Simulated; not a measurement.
**AlH4NF4: gradients and densities at the nuclei**

Wanted: quadrupolar parameters for every site of AlH4NF4, with a sense of how robust they are. The cell is a computed entry of the Materials Project. Planned: a single point, then r2SCAN.

Computed with an electronic-structure code (DFT, PBE, plane-wave PAW, default files, scalar-relativistic, as far as a step names no other, unless a step's input says otherwise).

1 further run of the same task is left out (it didn't finish).

**1. The structure to begin with**

The structure is tetragonal, space group P4_2/mbc (No. 135). Conventional cell: a = 5.015 Å, b = 5.015 Å, c = 12.617 Å, α = 90.00°, β = 90.00°, γ = 90.00°. Al (site symmetry 2/m) is surrounded by 6 F at 1.78 to 1.81 Å. H (site symmetry 1) is surrounded by 1 N at 1.03 Å. N (site symmetry -4) has 4 H at 1.03 Å as nearest neighbours. F (site symmetry 2) is surrounded by 1 Al at 1.78 Å. F (site symmetry m) has 2 Al at 1.81 Å as nearest neighbours.

As a file:

```cif
data_structure
_symmetry_space_group_name_H-M 'P 1'
_symmetry_Int_Tables_number 1
_cell_length_a 5.0146
_cell_length_b 5.0146
_cell_length_c 12.6172
_cell_angle_alpha 90.000
_cell_angle_beta 90.000
_cell_angle_gamma 90.000
_cell_volume 317.27
loop_
_atom_site_label
_atom_site_type_symbol
_atom_site_fract_x
_atom_site_fract_y
_atom_site_fract_z
_atom_site_occupancy
Al1 Al 0.00000 0.50000 0.50000 1
Al2 Al 0.50000 0.00000 0.00000 1
Al3 Al 0.50000 0.00000 0.50000 1
Al4 Al 0.00000 0.50000 0.00000 1
H1 H 0.66880 0.49870 0.70339 1
H2 H 0.49870 0.33120 0.20339 1
H3 H 0.83120 0.99870 0.70339 1
H4 H 0.99870 0.16880 0.20339 1
H5 H 0.66880 0.49870 0.29661 1
H6 H 0.49870 0.33120 0.79661 1
H7 H 0.83120 0.99870 0.29661 1
H8 H 0.99870 0.16880 0.79661 1
H9 H 0.33120 0.50130 0.29661 1
H10 H 0.50130 0.66880 0.79661 1
H11 H 0.16880 0.00130 0.29661 1
H12 H 0.00130 0.83120 0.79661 1
H13 H 0.33120 0.50130 0.70339 1
H14 H 0.50130 0.66880 0.20339 1
H15 H 0.16880 0.00130 0.70339 1
H16 H 0.00130 0.83120 0.20339 1
N1 N 0.50000 0.50000 0.75000 1
N2 N 0.50000 0.50000 0.25000 1
N3 N 0.00000 0.00000 0.75000 1
N4 N 0.00000 0.00000 0.25000 1
F1 F 0.00000 0.50000 0.64078 1
F2 F 0.50000 0.00000 0.14078 1
F3 F 0.50000 0.00000 0.64078 1
F4 F 0.00000 0.50000 0.14078 1
F5 F 0.00000 0.50000 0.35922 1
F6 F 0.50000 0.00000 0.85922 1
F7 F 0.50000 0.00000 0.35922 1
F8 F 0.00000 0.50000 0.85922 1
F9 F 0.19985 0.19950 0.50000 1
F10 F 0.19950 0.80015 0.00000 1
F11 F 0.30015 0.69950 0.50000 1
F12 F 0.69950 0.69985 0.00000 1
F13 F 0.80015 0.80050 0.50000 1
F14 F 0.80050 0.19985 0.00000 1
F15 F 0.69985 0.30050 0.50000 1
F16 F 0.30050 0.30015 0.00000 1
```

**2. First run, atoms as given**

Contents of input.yaml:

```yaml
crystal:
  lattice:
    - [5.0145875, 0.0, 0.0]
    - [0.0, 5.0145875, 0.0]
    - [0.0, 0.0, 12.61717746]
  atoms:
    - { symbol: Al, position: [0.0, 0.5, 0.5] }
    - { symbol: Al, position: [0.5, 0.0, 0.0] }
    - { symbol: Al, position: [0.5, 0.0, 0.5] }
    - { symbol: Al, position: [0.0, 0.5, 0.0] }
    - { symbol: H, position: [0.66879894, 0.49869912, 0.70338765] }
    - { symbol: H, position: [0.49869912, 0.33120106, 0.20338765] }
    - { symbol: H, position: [0.83120106, 0.99869912, 0.70338765] }
    - { symbol: H, position: [0.99869912, 0.16879894, 0.20338765] }
    - { symbol: H, position: [0.66879894, 0.49869912, 0.29661235] }
    - { symbol: H, position: [0.49869912, 0.33120106, 0.79661235] }
    - { symbol: H, position: [0.83120106, 0.99869912, 0.29661235] }
    - { symbol: H, position: [0.99869912, 0.16879894, 0.79661235] }
    - { symbol: H, position: [0.33120106, 0.50130088, 0.29661235] }
    - { symbol: H, position: [0.50130088, 0.66879894, 0.79661235] }
    - { symbol: H, position: [0.16879894, 0.00130088, 0.29661235] }
    - { symbol: H, position: [0.00130088, 0.83120106, 0.79661235] }
    - { symbol: H, position: [0.33120106, 0.50130088, 0.70338765] }
    - { symbol: H, position: [0.50130088, 0.66879894, 0.20338765] }
    - { symbol: H, position: [0.16879894, 0.00130088, 0.70338765] }
    - { symbol: H, position: [0.00130088, 0.83120106, 0.20338765] }
    - { symbol: "N", position: [0.5, 0.5, 0.75] }
    - { symbol: "N", position: [0.5, 0.5, 0.25] }
    - { symbol: "N", position: [0.0, 0.0, 0.75] }
    - { symbol: "N", position: [0.0, 0.0, 0.25] }
    - { symbol: F, position: [0.0, 0.5, 0.64078048] }
    - { symbol: F, position: [0.5, 0.0, 0.14078048] }
    - { symbol: F, position: [0.5, 0.0, 0.64078048] }
    - { symbol: F, position: [0.0, 0.5, 0.14078048] }
    - { symbol: F, position: [0.0, 0.5, 0.35921952] }
    - { symbol: F, position: [0.5, 0.0, 0.85921952] }
    - { symbol: F, position: [0.5, 0.0, 0.35921952] }
    - { symbol: F, position: [0.0, 0.5, 0.85921952] }
    - { symbol: F, position: [0.19984956, 0.19949768, 0.5] }
    - { symbol: F, position: [0.19949768, 0.80015044, 0.0] }
    - { symbol: F, position: [0.30015044, 0.69949768, 0.5] }
    - { symbol: F, position: [0.69949768, 0.69984956, 0.0] }
    - { symbol: F, position: [0.80015044, 0.80050232, 0.5] }
    - { symbol: F, position: [0.80050232, 0.19984956, 0.0] }
    - { symbol: F, position: [0.69984956, 0.30050232, 0.5] }
    - { symbol: F, position: [0.30050232, 0.30015044, 0.0] }
kpoints:
  mp_grid: { grid: [5, 5, 2] }
scf:
  occupations: { method: fermi_dirac, width: 0.02 }
hamiltonian:
  xc: pbe
  pseudopotentials: { kind: paw }
output:
  forces: true
  stress: true
  populations: true
  efg:
    quadrupole_moments_barn: { Al: 0.1466, H: 0.00285783, "N": 0.02044 }
    contact_densities: true
  write_density: true
  write_potential: true
  elf: true
  volumetric_format: npy
```

Run with:

```
$ dft run input.yaml --threads 1 --pin off --max-ram 2560MiB --backend cpu --events-out ev --progress --plain --runs-dir out
```

The program printed:

```text
Warning: RAYON_NUM_THREADS=1 ignored (pool sized by the plan → 1); use --threads N
Engine: dft, aarch64-unknown-linux-gnu
Pseudopotentials: kind: paw
Pseudopotential: Al, paw, valence charge 3, recommended cutoff 420 eV (normal), Al.paw
Pseudopotential: H, paw, valence charge 1, recommended cutoff 420 eV (normal), H.paw
Pseudopotential: N, paw, valence charge 5, recommended cutoff 420 eV (normal), N.paw
Pseudopotential: F, paw, valence charge 7, recommended cutoff 420 eV (normal), F.paw
Functional definition: PBE
  parameter kappa = 0.804
  parameter beta = 0.06672455060314922
  exchange = pbe_x(kappa = kappa, mu = beta*pi^2/3)
  correlation = pbe_c(beta = beta)
Crystal: 40 atoms, lattice volume = 317.273 Å³
Basis set: ecut = 420 eV, 6191 PW (Γ), exchange–correlation on 72×72×180 points (8 copies of the dense FFT grid, shifted against one another)
Bands: 120, of which v1, the nominal top of the filled ones, is band 80 counted from 1 (79 counted from 0)
Symmetry: 16 space group operations
Space group: P42/mbc (ITA 135), of the structure as read, at distance tolerance 6.8e-5 Å
k-points: 12 of 50
Non-local potential: Al, projectors of the file, l = 0: 2, l = 1: 2, l = 2: 1
Non-local potential: H, projectors of the file, l = 0: 2, l = 1: 1
Non-local potential: N, projectors of the file, l = 0: 2, l = 1: 2, l = 2: 1
Non-local potential: F, projectors of the file, l = 0: 2, l = 1: 2, l = 2: 1
PAW form: soft (Blöchl's): semilocal exchange-correlation on the pseudo side does not see the compensation charge
PAW one-centre angular grid: Al, 110 points (default); XC on 64 Gauss nodes
PAW one-centre angular grid: H, 110 points (default); XC on 64 Gauss nodes
PAW one-centre angular grid: N, 110 points (default); XC on 64 Gauss nodes
PAW one-centre angular grid: F, 110 points (default); XC on 64 Gauss nodes
Initial density: superposition of atomic densities (neutral atoms: chi_scale 0, normalization atom), corrected by the library's trained network
Initial wavefunctions: pseudopotential atomic-orbital guess
Functional: x = pbe(κ = 0.804, μ = 0.2195149727645171), c = pbe(β = 0.06672455060314922)
SCF iter   1: F=—  HF=-16908.175185 eV  |F-HF|=—  |Δ(HF+E_count)|=         —  Δρ=2.39e-3  dr2=1.08e-2  ethr=1.77e-3  ⟨swp⟩=6.0  Hψ=6279  notcnv=0  defer=87
preconditioner: auto → Resta (q_TF=auto, 2.434 Å⁻¹)  ε∞=2.7  [insulator: Δε(μ)=7.226 eV  Ē_g=20.040 eV  σ=0.020 eV  W_gap=1.00  n_scr=72 (ndim 8)  ℏωp=26.4 eV  f_vac=0.049  D(μ)=0.00/eV (n_scr^D=0)  ε∞_Penn≈2.7]
SCF iter   2: F=—  HF=-16908.171921 eV  |F-HF|=—  |Δ(HF+E_count)|=   3.26e-3  Δρ=1.12e-3  dr2=3.00e-3  ethr=6.75e-6  ⟨swp⟩=2.2  Hψ=2710  notcnv=0  defer=402
SCF iter   3: F=—  HF=-16908.170082 eV  |F-HF|=—  |Δ(HF+E_count)|=   1.84e-3  Δρ=5.47e-4  dr2=7.74e-4  ethr=1.87e-6  ⟨swp⟩=2.0  Hψ=1774  notcnv=0  defer=402
[... 2 lines left out ...]
SCF iter   6: F=—  HF=-16908.168235 eV  |F-HF|=—  |Δ(HF+E_count)|=   1.85e-3  Δρ=4.70e-5  dr2=4.81e-6  ethr=1.19e-8  ⟨swp⟩=3.2  Hψ=2270  notcnv=0  defer=402
SCF iter   7: F=—  HF=-16908.168234 eV  |F-HF|=—  |Δ(HF+E_count)|=   1.05e-6  Δρ=1.86e-5  dr2=7.29e-7  ethr=3.01e-9  ⟨swp⟩=2.0  Hψ=1775  notcnv=0  defer=402
SCF iter   8: F=-16908.168234 eV  HF=-16908.168234 eV  |F-HF|=2.59e-9  |Δ(HF+E_count)|=   9.11e-8  Δρ=3.36e-6  dr2=2.18e-8  ethr=6.25e-11  ⟨swp⟩=17.2  Hψ=12727  notcnv=0
SCF 1 converged in 8 iterations: F = -16908.168234 eV  dr2 = 2.18e-8
SCF converged after 8 iterations
Free energy (F): -16908.168234 eV
Harris-Foulkes:  -16908.168234 eV  (|F-HF|=2.59e-9)
Internal energy: -16908.168234 eV  (E = F + TS)
E sigma→0 (E₀):  -16908.168234 eV
Fermi energy:    4.290737 eV
--- Per-component energies (eV) ---
[... 14 lines left out ...]
--- Forces (eV/Å), atoms counted from 1 ---
  atom   1  Al    -0.00000000     0.00000000     0.00000000
  atom   2  Al    -0.00000000    -0.00000000     0.00000000
  atom   3  Al    -0.00000000    -0.00000000     0.00000000
  atom   4  Al    -0.00000000     0.00000000     0.00000000
  atom   5  H      0.17596895    -0.00054912    -0.13288467
[... 77 lines left out ...]
            electrostatic potential = -36.007345 V   contact ρ = 3.003064 e/Å³
  atom  19  H  V_zz =    +2.867684   η = 0.0151   by run symmetry: allowed   C_q = +0.1982 MHz
            electrostatic potential = -36.007345 V   contact ρ = 3.003064 e/Å³
  atom  20  H  V_zz =    +2.867684   η = 0.0151   by run symmetry: allowed   C_q = +0.1982 MHz
            electrostatic potential = -36.007345 V   contact ρ = 3.003064 e/Å³
  atom  21  N  V_zz =    -0.025929   η = 0.0000   by run symmetry: allowed   C_q = -0.0128 MHz
            electrostatic potential = -508.086740 V   contact ρ = 1410.753997 e/Å³
  atom  22  N  V_zz =    -0.025929   η = 0.0000   by run symmetry: allowed   C_q = -0.0128 MHz
            electrostatic potential = -508.086740 V   contact ρ = 1410.753997 e/Å³
  atom  23  N  V_zz =    -0.025929   η = 0.0000   by run symmetry: allowed   C_q = -0.0128 MHz
            electrostatic potential = -508.086740 V   contact ρ = 1410.753997 e/Å³
  atom  24  N  V_zz =    -0.025929   η = 0.0000   by run symmetry: allowed   C_q = -0.0128 MHz
            electrostatic potential = -508.086740 V   contact ρ = 1410.753997 e/Å³
  atom  25  F  V_zz =    +5.512646   η = 0.7479   by run symmetry: allowed
            electrostatic potential = -735.241631 V   contact ρ = 3126.453973 e/Å³
  atom  26  F  V_zz =    +5.512646   η = 0.7479   by run symmetry: allowed
            electrostatic potential = -735.241631 V   contact ρ = 3126.453973 e/Å³
  atom  27  F  V_zz =    +5.512646   η = 0.7479   by run symmetry: allowed
            electrostatic potential = -735.241631 V   contact ρ = 3126.453973 e/Å³
  atom  28  F  V_zz =    +5.512646   η = 0.7479   by run symmetry: allowed
            electrostatic potential = -735.241631 V   contact ρ = 3126.453973 e/Å³
  atom  29  F  V_zz =    +5.512646   η = 0.7479   by run symmetry: allowed
            electrostatic potential = -735.241631 V   contact ρ = 3126.453973 e/Å³
  atom  30  F  V_zz =    +5.512646   η = 0.7479   by run symmetry: allowed
            electrostatic potential = -735.241631 V   contact ρ = 3126.453973 e/Å³
  atom  31  F  V_zz =    +5.512646   η = 0.7479   by run symmetry: allowed
            electrostatic potential = -735.241631 V   contact ρ = 3126.453973 e/Å³
  atom  32  F  V_zz =    +5.512646   η = 0.7479   by run symmetry: allowed
            electrostatic potential = -735.241631 V   contact ρ = 3126.453973 e/Å³
  atom  33  F  V_zz =   +11.329790   η = 0.0682   by run symmetry: allowed
            electrostatic potential = -734.425474 V   contact ρ = 3125.237923 e/Å³
  atom  34  F  V_zz =   +11.329790   η = 0.0682   by run symmetry: allowed
            electrostatic potential = -734.425474 V   contact ρ = 3125.237923 e/Å³
  atom  35  F  V_zz =   +11.329790   η = 0.0682   by run symmetry: allowed
            electrostatic potential = -734.425474 V   contact ρ = 3125.237923 e/Å³
  atom  36  F  V_zz =   +11.329790   η = 0.0682   by run symmetry: allowed
            electrostatic potential = -734.425474 V   contact ρ = 3125.237923 e/Å³
  atom  37  F  V_zz =   +11.329790   η = 0.0682   by run symmetry: allowed
            electrostatic potential = -734.425474 V   contact ρ = 3125.237923 e/Å³
  atom  38  F  V_zz =   +11.329790   η = 0.0682   by run symmetry: allowed
            electrostatic potential = -734.425474 V   contact ρ = 3125.237923 e/Å³
  atom  39  F  V_zz =   +11.329790   η = 0.0682   by run symmetry: allowed
            electrostatic potential = -734.425474 V   contact ρ = 3125.237923 e/Å³
  atom  40  F  V_zz =   +11.329790   η = 0.0682   by run symmetry: allowed
            electrostatic potential = -734.425474 V   contact ρ = 3125.237923 e/Å³
--- Band table (eV; the first three rows and the last of 12) ---
[... 4 lines left out ...]
--- Löwdin populations: 40 sites ---
  site symbol       q [e]
     0     Al      1.5351
     1     Al      1.5351
     2     Al      1.5351
     3     Al      1.5351
     4      H      0.6550
     5      H      0.6550
     6      H      0.6550
     7      H      0.6550
     8      H      0.6550
     9      H      0.6550
    10      H      0.6550
    11      H      0.6550
    12      H      0.6550
    13      H      0.6550
    14      H      0.6550
    15      H      0.6550
    16      H      0.6550
    17      H      0.6550
    18      H      0.6550
    19      H      0.6550
    20      N      5.4823
    21      N      5.4823
    22      N      5.4823
    23      N      5.4823
    24      F      7.5632
    25      F      7.5632
    26      F      7.5632
    27      F      7.5632
    28      F      7.5632
    29      F      7.5632
    30      F      7.5632
    31      F      7.5632
    32      F      7.4783
    33      F      7.4783
    34      F      7.4783
    35      F      7.4783
    36      F      7.4783
    37      F      7.4783
    38      F      7.4783
    39      F      7.4783
  spilling = 0.006989 (of n_electrons = 160.000000)
```

Run time: 59 s. Hardware: 1 thread of Arm Neoverse V1, shared host; peak memory 0.76 GiB.

State: gap on the mesh 7.23 eV, largest force 0.250 eV/Å, pressure 6.2 GPa.

Like atoms gathered into sites:

```tsv
site	atoms	first shell	V_zz (10²¹ V/m²)	η	C_Q (MHz)
Al	1, 2, 3, 4	6 F at 1.78–1.81 Å	-1.91	0.03	-6.76 (²⁷Al)
H	5, 6, 7, 8, …	1 N at 1.03 Å; also 1 F at 1.84 Å	2.87	0.02	0.198 (²H)
N	21, 22, 23, 24	4 H at 1.03 Å	-0.026	0.00	-0.013 (¹⁴N)
F25	25, 26, 27, 28, …	1 Al at 1.78 Å; also 4 H at 1.84–2.57 Å	5.51	0.75	–
F33	33, 34, 35, 36, …	2 Al at 1.81 Å, angle 157°	11.33	0.07	–
```

V_zz is the principal component of the electric field gradient with the largest magnitude, η = (V_xx − V_yy)/V_zz and C_Q = eQV_zz/h. Quadrupole moments are those of Pyykkö's year-2017 table. A dash under C_Q marks elements without a common quadrupolar isotope.

Direction of the V_zz axis (Cartesian unit vector):

```
site  atom      x      y      z
  Al     1   0.00   0.00   1.00
   H     5   0.81  -0.01  -0.58
 F25    25   0.00   0.00   1.00
 F33    33  -0.70   0.71   0.00
```

Density in a lattice plane of the grid's cell (edges 5.01 and 12.62 Å, at 0.000 of the third edge), which holds Al and H and N and F.

Values in e/Å³, 12 rows by 6 columns:
```
0.02 0.03 0.21 1.45 0.21 0.03
0.28 0.07 0.43 7.92 0.43 0.07
3.58 0.87 0.05 0.07 0.05 0.87
0.28 0.35 0.47 7.92 0.47 0.35
0.02 0.04 0.21 1.45 0.21 0.04
0.05 0.22 0.19 0.05 0.19 0.22
0.02 0.04 0.21 1.45 0.21 0.04
0.28 0.35 0.47 7.92 0.47 0.35
3.58 0.87 0.05 0.07 0.05 0.87
0.28 0.07 0.43 7.92 0.43 0.07
0.02 0.03 0.21 1.45 0.21 0.03
0.05 0.22 0.19 0.05 0.19 0.22
```
Columns run along the first of these edges and rows up along the second, over one cell in 6 and 12 even steps from the bottom left corner. Atoms in the plane (fractional): Al at (0.50, 0.00), Al at (0.50, 0.50), H at (0.83, 0.70), H at (0.83, 0.30), H at (0.17, 0.30), H at (0.17, 0.70), N at (0.00, 0.75), N at (0.00, 0.25), F at (0.50, 0.14), F at (0.50, 0.64), F at (0.50, 0.86), F at (0.50, 0.36).

ELF in the same plane.

Ten even steps from ' ' (0.00) to '@' (0.97):
```
    ..  ..::..  ..  
      ::##%%##::    
::..  ++%%++%%++  ..
##**..  **##**  ..**
  ##%%          %%##
##@@@@..++##++..@@@@
::++::--%%++%%--::++
      ::##%%##::    
    ..  ..::..  ..  
  ::--..      ..--::
    ..  ..::..  ..  
      ::##%%##::    
::++::--%%++%%--::++
##@@@@..++##++..@@@@
  ##%%          %%##
##**..  **##**  ..**
::..  ++%%++%%++  ..
      ::##%%##::    
    ..  ..::..  ..  
  ::--..      ..--::
```
Columns run along the first of these edges and rows up along the second, over one cell in 10 and 20 even steps from the bottom left corner. Atoms in the plane (fractional): Al at (0.50, 0.00), Al at (0.50, 0.50), H at (0.83, 0.70), H at (0.83, 0.30), H at (0.17, 0.30), H at (0.17, 0.70), N at (0.00, 0.75), N at (0.00, 0.25), F at (0.50, 0.14), F at (0.50, 0.64), F at (0.50, 0.86), F at (0.50, 0.36).

Both are smooth fields of the valence electrons: close to the nuclei they are not physical.

Maxima of ELF outside the ion cores: 1.00 at H; 0.83 in the shell around F, 0.6 Å from F.

[end of part 1 of 2]
